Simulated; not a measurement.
**CuCl (Nantokite): response properties**

This session takes CuCl (Nantokite) and sets out to relax the cell, relax to small forces and stress, compute the phonons at Γ and, if it has a gap, its response to an electric field and get the elastic tensor.

The COD entry's cell or inner coordinates are ideal or old and differ from later refinements, so a difference from it is no clean test against experiment.

Computed with an electronic-structure code (DFT LDA, scalar-relativistic, plane waves, PAW, unless a step's input says otherwise).

**The experiment to reproduce.**

A printed reference work, data compilation reports, for a bulk crystal of CuCl: lattice constant a 5.416 Å.

The runs below are set against these values where they give the same quantity.

### Step 1. The starting structure

Symmetry: F-43m, No. 216, cubic system. Conventional cell: a = 5.406 Å, b = 5.406 Å, c = 5.406 Å, α = 90.00°, β = 90.00°, γ = 90.00°. Around Cu (site symmetry -43m) lie 4 Cl at 2.34 Å. Cl (site symmetry -43m) is surrounded by 4 Cu at 2.34 Å.

As a file:

```xyz
2
Lattice="0.0000 2.7029 2.7029 2.7029 0.0000 2.7029 2.7029 2.7029 0.0000" Properties=species:S:1:pos:R:3 pbc="T T T"
Cu    0.0000    0.0000    0.0000
Cl    1.3514    1.3514    1.3514
```

Source of the structure: the Crystallography Open Database.

### Step 2. A first look at the start

File input.yaml:

```yaml
crystal:
  lattice:
    - [0.0, 2.70285, 2.70285]
    - [2.70285, 0.0, 2.70285]
    - [2.70285, 2.70285, 0.0]
  atoms:
    - { symbol: Cu, position: [0.0, 0.0, 0.0] }
    - { symbol: Cl, position: [0.25, 0.25, 0.25] }
basis:
  ecutwfc: 420
kpoints:
  mp_grid: { grid: [6, 6, 6] }
hamiltonian:
  xc: lda
scf:
  occupations: { method: gaussian, width: 0.1 }
output:
  forces: true
  stress: true
  eigenvalues: true
```

The run is started by

```bash
$ dft run input.yaml --threads 1 --pin off --max-ram 2560MiB --backend cpu --events-out ev --progress --plain --runs-dir out
```

Log, shortened:

```text
[...]
SCF converged after 7 iterations
Free energy (F): -7600.475005 eV
[...]
E sigma→0 (E₀):  -7600.474996 eV
Entropy (-TS):   -0.000018 eV (-0.009 meV/atom)
Fermi energy:    7.198538 eV
[...]
--- Forces (eV/Å), atoms counted from 1 ---
  atom   1  Cu    -0.00000000     0.00000000    -0.00000000
  atom   2  Cl    -0.00000000     0.00000000     0.00000000
[...]
--- Stress (GPa, compression-positive) ---
       -6.266730      -0.000000       0.000000
        0.000000      -6.266730       0.000000
       -0.000000       0.000000      -6.266730
  P = ⅓ Tr σ = -6.2667 GPa (-62.667 kbar)
--- Band table (eV; the first three rows and the last of 16) ---
  k-point 0: bands = ["-103.3034", "-61.1692", "-61.1692", "-61.1692", "-9.8679", "2.1253", "2.1253", "2.1253", "5.4285", "5.4285", "6.9878", "6.9878", "6.9878", "7.3842", "13.5729", "13.5729", "13.5729"]
[...]
```

It took 2.3 s on 1 thread of Arm Neoverse N1, shared host; peak memory 0.27 GiB.

The probe gives pressure -6.3 GPa, largest force 0.00 eV/Å, gap on this mesh 0.40 eV. By this gap the next run takes a mesh of 12×12×12 and a smearing of 0.02 eV.

### Step 3. Full relaxation

input.yaml, as its differences from that of step 2:

```diff
@@ -11,3 +11,3 @@
 kpoints:
-  mp_grid: { grid: [6, 6, 6] }
+  mp_grid: { grid: [12, 12, 12] }
 hamiltonian:
@@ -15,3 +15,3 @@
 scf:
-  occupations: { method: gaussian, width: 0.1 }
+  occupations: { method: gaussian, width: 0.02 }
 output:
@@ -20 +20,10 @@
   eigenvalues: true
+  write_density: true
+  write_potential: true
+  elf: true
+  volumetric_format: npy
+relax:
+  adjacent_minimum: "off"
+  f_tol: 0.005
+  max_steps: 80
+  cell: { stress_tol: 0.05 }
```

The run is started by

```bash
$ dft run input.yaml --threads 1 --pin off --max-ram 2560MiB --backend cpu --events-out ev --progress --plain --runs-dir out
```

Log:

```text
Warning: RAYON_NUM_THREADS=1 ignored (pool sized by the plan → 1); use --threads N
Engine: dft, aarch64-unknown-linux-gnu
Pseudopotentials: kind: paw
Pseudopotential: Cu, paw, valence charge 19, recommended cutoff 420 eV (normal), Cu.paw
Pseudopotential: Cl, paw, valence charge 7, recommended cutoff 420 eV (normal), Cl.paw
Functional definition: SPW92
  exchange = slater_x
  correlation = pw_c
Crystal: 2 atoms, lattice volume = 39.491 Å³
Basis set: ecut = 420 eV, 749 PW (Γ)
Bands: 17, of which v1, the nominal top of the filled ones, is band 13 counted from 1 (12 counted from 0)
Symmetry: 24 space group operations
Space group: F-43m (ITA 216), of the structure as read, at distance tolerance 3.4e-5 Å
k-points: 72 of 1728 (time reversal used)
Non-local potential: Cu, projectors of the file, l = 0: 3, l = 1: 2, l = 2: 3, l = 3: 1
Non-local potential: Cl, projectors of the file, l = 0: 2, l = 1: 2, l = 2: 2
PAW form: soft (Blöchl's): semilocal exchange-correlation on the pseudo side does not see the compensation charge
PAW frozen core: Cu, regenerated for the run's functional, and the local potential with it (the file was generated under x = pbe(κ = 0.804, μ = 0.2195149727645171), c = pbe(β = 0.06672455060314922))
PAW frozen core: Cl, regenerated for the run's functional, and the local potential with it (the file was generated under x = pbe(κ = 0.804, μ = 0.2195149727645171), c = pbe(β = 0.06672455060314922))
PAW one-centre angular grid: Cu, 590 points (default); XC on 64 Gauss nodes
PAW one-centre angular grid: Cl, 110 points (default); XC on 64 Gauss nodes
Initial density: superposition of atomic densities (neutral atoms: chi_scale 0, normalization atom), corrected by the library's trained network
Initial wavefunctions: pseudopotential atomic-orbital guess
Functional: x = slater, c = lda
SCF iter   1: F=—  HF=-7600.491651 eV  |F-HF|=—  |Δ(HF+E_count)|=         —  Δρ=1.61e-2  dr2=5.65e-2  ethr=1.77e-3  ⟨swp⟩=5.9  Hψ=6306  notcnv=0
preconditioner: auto → none  [insulator: Δε(μ)=0.229 eV  Ē_g=10.206 eV  σ=0.020 eV  W_gap=1.00  n_scr=14 (ndim 8)  ℏωp=25.1 eV  f_vac=0.145  D(μ)=0.00/eV (n_scr^D=0)  ε∞_Penn≈7.0]
SCF iter   2: F=—  HF=-7600.493716 eV  |F-HF|=—  |Δ(HF+E_count)|=   2.07e-3  Δρ=1.53e-2  dr2=5.94e-2  ethr=2.17e-4  ⟨swp⟩=2.0  Hψ=2952  notcnv=0
SCF iter   3: F=—  HF=-7600.476957 eV  |F-HF|=—  |Δ(HF+E_count)|=   1.68e-2  Δρ=4.21e-3  dr2=3.18e-3  ethr=2.17e-4  ⟨swp⟩=2.1  Hψ=1945  notcnv=0
SCF iter   4: F=—  HF=-7600.476387 eV  |F-HF|=—  |Δ(HF+E_count)|=   5.70e-4  Δρ=1.24e-3  dr2=2.46e-4  ethr=1.22e-5  ⟨swp⟩=2.7  Hψ=2284  notcnv=0
SCF iter   5: F=—  HF=-7600.476337 eV  |F-HF|=—  |Δ(HF+E_count)|=   5.01e-5  Δρ=9.58e-5  dr2=2.09e-6  ethr=9.48e-7  ⟨swp⟩=1.0  Hψ=1224  notcnv=0
SCF iter   6: F=—  HF=-7600.476334 eV  |F-HF|=—  |Δ(HF+E_count)|=   2.73e-6  Δρ=1.13e-5  dr2=3.76e-8  ethr=3.85e-10  ⟨swp⟩=6.7  Hψ=7722  notcnv=0
SCF iter   7: F=-7600.476334 eV  HF=-7600.476334 eV  |F-HF|=4.31e-10  |Δ(HF+E_count)|=   8.37e-9  Δρ=2.89e-6  dr2=1.63e-9  ethr=1.45e-10  ⟨swp⟩=5.0  Hψ=6667  notcnv=0
SCF 1 converged in 7 iterations: F = -7600.476334 eV  dr2 = 1.63e-9
relax step   1: F+E_penalty+E_count = -7600.47633411 eV  Δ(F+E_penalty+E_count) = +0.000e0 eV  max|allowed force component| = 6.708e-17 eV/Å  Δτ_max = 0.0000 Å  P = -6.271 GPa  Ω = 39.491 Å³  (7 SCF iters, dr2 threshold 1.00e-7 eV, accepted)
Crystal: 2 atoms, lattice volume = 37.600 Å³
Basis set: ecut = 420 eV, 725 PW (Γ)
Initial density: handed on by an earlier stage of this run
Initial wavefunctions: those handed on with the density
iter 1 solved again at ethr=8.96e-6 eV; its pass at ethr=3.10e-3 eV (dr2=2.33e-3 eV) is discarded
SCF iter   1: F=—  HF=-7600.538730 eV  |F-HF|=—  |Δ(HF+E_count)|=         —  Δρ=3.77e-3  dr2=2.41e-3  ethr=8.96e-6  ⟨swp⟩=1.9  Hψ=7494  notcnv=0
preconditioner: auto → none  [insulator: Δε(μ)=0.468 eV  Ē_g=10.563 eV  σ=0.020 eV  W_gap=1.00  n_scr=14 (ndim 8)  ℏωp=25.7 eV  f_vac=0.112  D(μ)=0.00/eV (n_scr^D=0)  ε∞_Penn≈6.9]
SCF iter   2: F=—  HF=-7600.538666 eV  |F-HF|=—  |Δ(HF+E_count)|=   6.37e-5  Δρ=2.19e-3  dr2=1.54e-3  ethr=8.96e-6  ⟨swp⟩=2.2  Hψ=2327  notcnv=0
SCF iter   3: F=—  HF=-7600.538248 eV  |F-HF|=—  |Δ(HF+E_count)|=   4.18e-4  Δρ=1.75e-3  dr2=5.45e-4  ethr=5.91e-6  ⟨swp⟩=3.0  Hψ=2443  notcnv=0
SCF iter   4: F=—  HF=-7600.538145 eV  |F-HF|=—  |Δ(HF+E_count)|=   1.03e-4  Δρ=6.37e-4  dr2=7.02e-5  ethr=2.10e-6  ⟨swp⟩=2.0  Hψ=1517  notcnv=0
SCF iter   5: F=—  HF=-7600.538141 eV  |F-HF|=—  |Δ(HF+E_count)|=   4.05e-6  Δρ=1.15e-4  dr2=2.29e-6  ethr=2.70e-7  ⟨swp⟩=2.2  Hψ=1545  notcnv=0
SCF iter   6: F=-7600.538141 eV  HF=-7600.538141 eV  |F-HF|=9.39e-9  |Δ(HF+E_count)|=   4.13e-7  Δρ=1.05e-5  dr2=1.76e-8  ethr=7.69e-10  ⟨swp⟩=7.0  Hψ=7696  notcnv=0
SCF 2 converged in 6 iterations: F = -7600.538141 eV  dr2 = 1.76e-8
relax step   2: F+E_penalty+E_count = -7600.53814093 eV  Δ(F+E_penalty+E_count) = -6.181e-2 eV  max|allowed force component| = 2.313e-17 eV/Å  Δτ_max = 0.0000 Å  P = -3.992 GPa  Ω = 37.600 Å³  energy of the carried Pulay correction = +5.091e-4 eV  (6 SCF iters, dr2 threshold 2.00e-7 eV, accepted)
Crystal: 2 atoms, lattice volume = 34.694 Å³
Basis set: ecut = 420 eV, 645 PW (Γ)
iter 1 solved again at ethr=3.31e-5 eV; its pass at ethr=3.10e-3 eV (dr2=8.62e-3 eV) is discarded
SCF iter   1: F=—  HF=-7600.568937 eV  |F-HF|=—  |Δ(HF+E_count)|=         —  Δρ=7.43e-3  dr2=8.96e-3  ethr=3.31e-5  ⟨swp⟩=1.0  Hψ=7579  notcnv=0
preconditioner: auto → none  [insulator: Δε(μ)=0.617 eV  Ē_g=11.008 eV  σ=0.020 eV  W_gap=1.00  n_scr=14 (ndim 8)  ℏωp=26.7 eV  f_vac=0.081  D(μ)=0.00/eV (n_scr^D=0)  ε∞_Penn≈6.9]
SCF iter   2: F=—  HF=-7600.569455 eV  |F-HF|=—  |Δ(HF+E_count)|=   5.18e-4  Δρ=5.53e-3  dr2=8.06e-3  ethr=3.31e-5  ⟨swp⟩=2.1  Hψ=2379  notcnv=0
SCF iter   3: F=—  HF=-7600.567143 eV  |F-HF|=—  |Δ(HF+E_count)|=   2.31e-3  Δρ=2.68e-3  dr2=1.17e-3  ethr=3.10e-5  ⟨swp⟩=2.4  Hψ=2106  notcnv=0
SCF iter   4: F=—  HF=-7600.566859 eV  |F-HF|=—  |Δ(HF+E_count)|=   2.84e-4  Δρ=4.66e-4  dr2=3.47e-5  ethr=4.48e-6  ⟨swp⟩=1.0  Hψ=1782  notcnv=0
SCF iter   5: F=—  HF=-7600.566847 eV  |F-HF|=—  |Δ(HF+E_count)|=   1.29e-5  Δρ=4.53e-5  dr2=3.05e-7  ethr=1.33e-7  ⟨swp⟩=2.7  Hψ=1852  notcnv=0
SCF iter   6: F=-7600.566847 eV  HF=-7600.566847 eV  |F-HF|=1.46e-8  |Δ(HF+E_count)|=   1.62e-8  Δρ=6.43e-6  dr2=1.89e-8  ethr=7.69e-10  ⟨swp⟩=8.8  Hψ=8128  notcnv=0
SCF 3 converged in 6 iterations: F = -7600.566847 eV  dr2 = 1.89e-8
relax step   3: F+E_penalty+E_count = -7600.56684651 eV  Δ(F+E_penalty+E_count) = -2.871e-2 eV  max|allowed force component| = 9.252e-18 eV/Å  Δτ_max = 0.0000 Å  P = +1.365 GPa  Ω = 34.694 Å³  energy of the carried Pulay correction = +1.342e-3 eV  (6 SCF iters, dr2 threshold 2.00e-7 eV, accepted)
Crystal: 2 atoms, lattice volume = 35.391 Å³
Basis set: ecut = 420 eV, 701 PW (Γ)
iter 1 solved again at ethr=2.79e-6 eV; its pass at ethr=3.10e-3 eV (dr2=7.26e-4 eV) is discarded
SCF iter   1: F=—  HF=-7600.569329 eV  |F-HF|=—  |Δ(HF+E_count)|=         —  Δρ=2.06e-3  dr2=7.48e-4  ethr=2.79e-6  ⟨swp⟩=1.0  Hψ=7314  notcnv=0
preconditioner: auto → none  [insulator: Δε(μ)=0.645 eV  Ē_g=10.929 eV  σ=0.020 eV  W_gap=1.00  n_scr=14 (ndim 8)  ℏωp=26.5 eV  f_vac=0.103  D(μ)=0.00/eV (n_scr^D=0)  ε∞_Penn≈6.9]
SCF iter   2: F=—  HF=-7600.569399 eV  |F-HF|=—  |Δ(HF+E_count)|=   7.03e-5  Δρ=1.75e-3  dr2=7.82e-4  ethr=2.79e-6  ⟨swp⟩=2.0  Hψ=2376  notcnv=0
SCF iter   3: F=—  HF=-7600.569177 eV  |F-HF|=—  |Δ(HF+E_count)|=   2.22e-4  Δρ=6.49e-4  dr2=7.21e-5  ethr=2.79e-6  ⟨swp⟩=2.2  Hψ=1997  notcnv=0
SCF iter   4: F=—  HF=-7600.569164 eV  |F-HF|=—  |Δ(HF+E_count)|=   1.40e-5  Δρ=7.41e-5  dr2=9.88e-7  ethr=2.77e-7  ⟨swp⟩=2.3  Hψ=1734  notcnv=0
SCF iter   5: F=-7600.569163 eV  HF=-7600.569163 eV  |F-HF|=5.28e-9  |Δ(HF+E_count)|=   2.36e-7  Δρ=7.85e-6  dr2=1.39e-8  ethr=7.69e-10  ⟨swp⟩=8.9  Hψ=8577  notcnv=0
SCF 4 converged in 5 iterations: F = -7600.569163 eV  dr2 = 1.39e-8
relax step   4: F+E_penalty+E_count = -7600.56916328 eV  Δ(F+E_penalty+E_count) = -2.317e-3 eV  max|allowed force component| = 1.388e-17 eV/Å  Δτ_max = 0.0000 Å  P = -0.175 GPa  Ω = 35.391 Å³  energy of the carried Pulay correction = +1.137e-3 eV  (5 SCF iters, dr2 threshold 2.00e-7 eV, accepted)
Crystal: 2 atoms, lattice volume = 35.310 Å³
iter 1 solved again at ethr=2.44e-8 eV; its pass at ethr=3.10e-3 eV (dr2=6.35e-6 eV) is discarded
SCF iter   1: F=—  HF=-7600.569234 eV  |F-HF|=—  |Δ(HF+E_count)|=         —  Δρ=2.29e-4  dr2=9.11e-6  ethr=2.44e-8  ⟨swp⟩=2.0  Hψ=7086  notcnv=0
preconditioner: auto → none  [insulator: Δε(μ)=0.631 eV  Ē_g=10.932 eV  σ=0.020 eV  W_gap=1.00  n_scr=14 (ndim 8)  ℏωp=26.5 eV  f_vac=0.097  D(μ)=0.00/eV (n_scr^D=0)  ε∞_Penn≈6.9]
SCF iter   2: F=—  HF=-7600.569235 eV  |F-HF|=—  |Δ(HF+E_count)|=   8.58e-7  Δρ=1.89e-4  dr2=9.13e-6  ethr=2.44e-8  ⟨swp⟩=2.1  Hψ=2159  notcnv=0
SCF iter   3: F=—  HF=-7600.569233 eV  |F-HF|=—  |Δ(HF+E_count)|=   2.63e-6  Δρ=7.49e-5  dr2=9.45e-7  ethr=2.44e-8  ⟨swp⟩=3.0  Hψ=2144  notcnv=0
SCF iter   4: F=-7600.569232 eV  HF=-7600.569232 eV  |F-HF|=1.19e-8  |Δ(HF+E_count)|=   2.21e-7  Δρ=1.03e-5  dr2=1.84e-8  ethr=2.93e-10  ⟨swp⟩=6.0  Hψ=7516  notcnv=0
SCF 5 converged in 4 iterations: F = -7600.569232 eV  dr2 = 1.84e-8
relax step   5: F+E_penalty+E_count = -7600.56923232 eV  Δ(F+E_penalty+E_count) = -6.904e-5 eV  max|allowed force component| = 2.544e-17 eV/Å  Δτ_max = 0.0000 Å  P = -0.007 GPa  Ω = 35.310 Å³  energy of the carried Pulay correction = +1.160e-3 eV  (4 SCF iters, dr2 threshold 7.63e-8 eV, accepted)
Initial wavefunctions: pseudopotential atomic-orbital guess (no wavefunctions were taken with the density)
iter 1 solved again at ethr=3.31e-7 eV; its pass at ethr=3.10e-3 eV (dr2=8.62e-5 eV) is discarded
SCF iter   1: F=—  HF=-7600.567968 eV  |F-HF|=—  |Δ(HF+E_count)|=         —  Δρ=1.99e-4  dr2=1.69e-6  ethr=3.31e-7  ⟨swp⟩=3.0  Hψ=9717  notcnv=0
preconditioner: auto → none  [insulator: Δε(μ)=0.632 eV  Ē_g=10.933 eV  σ=0.020 eV  W_gap=1.00  n_scr=14 (ndim 8)  ℏωp=26.5 eV  f_vac=0.090  D(μ)=0.00/eV (n_scr^D=0)  ε∞_Penn≈6.9]
SCF iter   2: F=—  HF=-7600.567972 eV  |F-HF|=—  |Δ(HF+E_count)|=   4.28e-6  Δρ=1.46e-4  dr2=4.13e-6  ethr=6.51e-9  ⟨swp⟩=2.0  Hψ=2160  notcnv=0
SCF iter   3: F=—  HF=-7600.567974 eV  |F-HF|=—  |Δ(HF+E_count)|=   1.49e-6  Δρ=1.87e-4  dr2=6.75e-6  ethr=6.51e-9  ⟨swp⟩=2.0  Hψ=2160  notcnv=0
SCF iter   4: F=—  HF=-7600.567972 eV  |F-HF|=—  |Δ(HF+E_count)|=   1.89e-6  Δρ=1.16e-5  dr2=8.83e-9  ethr=6.51e-9  ⟨swp⟩=2.0  Hψ=2160  notcnv=0
SCF iter   5: F=—  HF=-7600.567972 eV  |F-HF|=—  |Δ(HF+E_count)|=   2.10e-9  Δρ=2.83e-6  dr2=4.85e-10  ethr=3.39e-11  ⟨swp⟩=2.2  Hψ=1692  notcnv=0
SCF iter   6: F=-7600.567972 eV  HF=-7600.567972 eV  |F-HF|=2.73e-12  |Δ(HF+E_count)|=  1.83e-10  Δρ=1.97e-7  dr2=4.46e-12  ethr=1.00e-12  ⟨swp⟩=4.0  Hψ=5891  notcnv=0
SCF 6 converged in 6 iterations: F = -7600.567972 eV  dr2 = 4.46e-12
relax step   6: F+E_penalty+E_count = -7600.56797170 eV  Δ(F+E_penalty+E_count) = +1.261e-3 eV  max|allowed force component| = 2.313e-17 eV/Å  Δτ_max = 0.0000 Å  P = -0.002 GPa  Ω = 35.310 Å³  stress off target by 2.22e-3 GPa  SCF on the basis re-selected at this cell (its energy is not comparable with the rows above)  (6 SCF iters)
basis re-selected at this cell: Δ(F+E_penalty+E_count) = +1.261e-3 eV, ΔP = +0.005 GPa vs the last step (what re-selecting the basis moved, of the pressure what is left beyond the Pulay correction that the steps carried, after the strain that the cell walked since its last selection, with what the two solves' SCF thresholds leave and, on support functions, any second-order correction that the steps lacked; it is no measure of the basis error at this ecutwfc). The dense FFT grid was sized anew with the basis: this SCF ran on 25×25×25 points, the steps before it on 27×27×27, so part of this shift can come from that change (see relax.cell in the input reference). This SCF's stress stands 2.22e-3 GPa from its target on what of the cell is left free (relax.cell.stress_tol is 5.00e-2 GPa) and its largest allowed force component is 2.31e-17 eV/Å (relax.f_tol is 5.00e-3 eV/Å): within both
SCF converged after 6 iterations
Free energy (F): -7600.567972 eV
Harris-Foulkes:  -7600.567972 eV  (|F-HF|=2.73e-12)
Internal energy: -7600.567972 eV  (E = F + TS)
E sigma→0 (E₀):  -7600.567972 eV
Fermi energy:    8.898157 eV
--- Per-component energies (eV) ---
  E_band       = -494.193678
  E_kinetic    = 463.889308
  E_local      = -5683.295177  (includes V_loc(G=0)·N_el)
  E_nonlocal   = 439.506956
  E_hartree    = 2497.019172
  E_xc         = -193.484540
  E_vxc        = -235.042644  (∫ρ·V_xc dr)
  E_paw        = -2231.105789  (= ΣΔE_a)
  E_vpaw       = -473.290765  (= ΣTr[D̂ρ^β])
  E_aug_tail   = 0.000271  (compensation charges beyond the density's cutoff)
  E_ewald      = -2893.738325
  E_core_change = 0.640152  (= ΣΔE_core)
  E_smearing   = -0.000000  (= −TS)
  E_closure    = 0.000000  (closes the sum)
  Σ components = -7600.567972   (vs F -7600.567972, Δ=0.00e0)
--- Forces (eV/Å), atoms counted from 1 ---
  atom   1  Cu    -0.00000000     0.00000000    -0.00000000
  atom   2  Cl    -0.00000000    -0.00000000     0.00000000
  max |Σ_I F_I| component: 2.17e-16 eV/Å
--- Stress (GPa, compression-positive) ---
       -0.002221      -0.000000      -0.000000
       -0.000000      -0.002221      -0.000000
       -0.000000       0.000000      -0.002221
  P = ⅓ Tr σ = -0.0022 GPa (-0.022 kbar)
--- Band table (eV; the first three rows and the last of 72) ---
  k-point 0: bands = ["-102.0994", "-59.9637", "-59.9637", "-59.9637", "-8.9123", "3.1714", "3.1714", "3.1714", "6.6002", "6.6002", "8.5818", "8.5818", "8.5818", "9.2138", "15.1232", "15.1232", "15.1232"]
  k-point 1: bands = ["-102.0994", "-59.9638", "-59.9637", "-59.9637", "-8.8744", "3.0183", "3.1766", "3.1766", "6.5940", "6.5940", "8.3000", "8.5364", "8.5364", "9.6160", "14.9652", "15.2339", "15.2339"]
  k-point 2: bands = ["-102.0994", "-59.9640", "-59.9638", "-59.9638", "-8.7685", "2.6287", "3.1900", "3.1900", "6.5838", "6.5838", "7.8779", "8.4120", "8.4120", "10.3164", "14.6890", "15.4919", "15.4919"]
  k-point 71: bands = ["-102.0994", "-59.9645", "-59.9643", "-59.9641", "-8.0854", "1.9901", "2.2275", "3.0204", "6.3306", "6.4854", "6.8230", "7.0862", "7.5013", "13.5845", "14.2875", "16.1405", "16.2629"]
--- Relaxed structure (5 steps of the walk, 5 accepted, 1 SCFs on fresh bases) ---
  F+E_penalty+E_count = -7600.56797170 eV   max|allowed force component| = 2.313e-17 eV/Å   (the final SCF, on the basis selected at the relaxed cell)
  cell:  # Å, volume = 35.3104 Å³
    - [-1.1751201750865455e-33, 2.603899850932711, 2.603899850932711]
    - [2.603899850932711, -9.557007169199791e-33, 2.603899850932711]
    - [2.603899850932711, 2.603899850932711, -1.7579033513489784e-33]
  atoms:
    - { symbol: Cu, position: [2.018906527960179e-34, 4.7503683010827654e-35, 1.781388112906039e-34] }
    - { symbol: Cl, position: [0.24999999999999997, 0.24999999999999997, 0.24999999999999997] }
```

Wall time 58 s (1 thread of Arm Neoverse N1, shared host); peak memory 0.35 GiB.

Relaxation path:

| step | E - E(step 1) (eV/cell) | largest force component (eV/Å) | pressure (GPa) | volume (Å³) |
| --- | --- | --- | --- | --- |
| 1 | 0.0000 | 0.0000 | -6.27 | 39.49 |
| 2 | -0.0618 | 0.0000 | -3.99 | 37.60 |
| 3 | -0.0905 | 0.0000 | 1.37 | 34.69 |
| 4 | -0.0928 | 0.0000 | -0.17 | 35.39 |
| 5 | -0.0929 | 0.0000 | -0.01 | 35.31 |
| 6 | -0.0916 | 0.0000 | 0.00 | 35.31 |

Step 1 is the start. Step 6 repeats the geometry before it on a plane-wave basis chosen anew for that cell, so its energy need not be comparable with the rows above.

Lengths and angles in the start's conventional setting:

|  | before | after | change |
| --- | --- | --- | --- |
| a (Å) | 5.406 | 5.208 | -3.7 % |
| b (Å) | 5.406 | 5.208 | -3.7 % |
| c (Å) | 5.406 | 5.208 | -3.7 % |
| volume (Å³/atom) | 19.75 | 17.66 | -10.6 % |
| shortest distance (Å) | 2.341 | 2.255 | -3.7 % |
| space group (0.01 Å) | F-43m | F-43m | same |

Forces and stress were held to the start's 24 operations: a distortion of lower symmetry was not tested.

Axes a, b and c in the maps are those of this run's conventional cell (a, b, c = 5.208, 5.208, 5.208 Å).

Density in a lattice plane of the grid's cell (edges 5.21 and 5.21 Å, at 0.000 of the third edge), which holds Cu.

Ten even steps from ' ' (0.02 e/Å³) to '@' (70.44 e/Å³):
```
++--..                                      ..--
..                                              
                                                
                                                
                                                
                                                
                                                
                        ..                      
                    ..--++--..                  
                    ::**@@**::                  
                    ..--++--..                  
                        ..                      
                                                
                                                
                                                
                                                
                                                
..                                              
++--..                                      ..--
@@**::                                      ::**
```
Columns run along the first of these edges and rows up along the second, over one cell in 24 and 20 even steps from the bottom left corner. Atoms in the plane (fractional): Cu at (0.00, 0.00), Cu at (0.50, 0.50).

ELF in the same plane.

Values, 12 rows by 12 columns:
```
0.48 0.26 0.15 0.14 0.10 0.03 0.01 0.03 0.10 0.14 0.15 0.26
0.17 0.15 0.18 0.30 0.26 0.10 0.05 0.10 0.25 0.30 0.18 0.15
0.11 0.14 0.30 0.43 0.30 0.14 0.11 0.14 0.30 0.43 0.30 0.14
0.05 0.10 0.25 0.30 0.18 0.15 0.17 0.15 0.18 0.30 0.25 0.10
0.01 0.03 0.10 0.14 0.15 0.26 0.48 0.26 0.15 0.14 0.10 0.03
0.01 0.01 0.05 0.11 0.17 0.48 0.93 0.48 0.17 0.11 0.05 0.01
0.01 0.03 0.10 0.14 0.15 0.26 0.48 0.26 0.15 0.14 0.10 0.03
0.05 0.10 0.25 0.30 0.18 0.15 0.17 0.15 0.18 0.30 0.26 0.10
0.11 0.14 0.30 0.43 0.30 0.14 0.11 0.14 0.30 0.43 0.30 0.14
0.17 0.15 0.18 0.30 0.25 0.10 0.05 0.10 0.25 0.30 0.18 0.15
0.48 0.26 0.15 0.14 0.10 0.03 0.01 0.03 0.10 0.14 0.15 0.26
0.93 0.48 0.17 0.11 0.05 0.01 0.01 0.01 0.05 0.11 0.17 0.48
```
Columns run along the first of these edges and rows up along the second, over one cell in 12 and 12 even steps from the bottom left corner. Atoms in the plane (fractional): Cu at (0.00, 0.00), Cu at (0.50, 0.50).

Both are smooth fields of the valence electrons: close to the nuclei they are not physical.

Outside the cores ELF peaks at 0.88 in the shell around Cl, 0.8 Å from Cl.

[end of part 1 of 3]
